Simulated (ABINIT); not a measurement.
The system is Li2O.

```
O Li
1.0
     0.00000    2.32685    2.32685
     2.32685    0.00000    2.32685
     2.32685    2.32685    0.00000
O Li
1 2
Direct
  0.00000 0.00000 0.00000
  0.25000 0.25000 0.25000
  0.75000 0.75000 0.75000
```

The cell comes from a database or a generator and needn't be the stable form of this composition.

Base run:

```yaml
Program: ABINIT 10.8.3 (patched build)
Functional: PBE
Potentials_or_basis: PseudoDojo NC SR PBE v0.4.1 standard
Cutoff: 952 eV
k_mesh: 6 × 6 × 6
Occupations: fixed
Spin: no spin polarisation
```

Its results: band gap on the k mesh 4.96 eV, indirect (least direct gap 5.12 eV).

**Question.** The run is repeated on the same cell with these changes: functional from PBE to PBE0. What comes out?

**Answer.** Band gap on the k mesh 7.25 eV, indirect (least direct gap 7.46 eV).

PBE0 gives the wider gap, since exact exchange removes part of the self-interaction.

A k mesh can miss the band edges.

Wall-clock times with 3 atoms in the input: PBE single point, 2 s; PBE0 single point, 10 min. They ran on 8 MPI ranks of Arm Neoverse V2. Launch command: `mpirun --bind-to none -np 8 abinit run.abi > log 2>&1`. This isn't a like-for-like benchmark. The hosts were shared, so the times are rough.
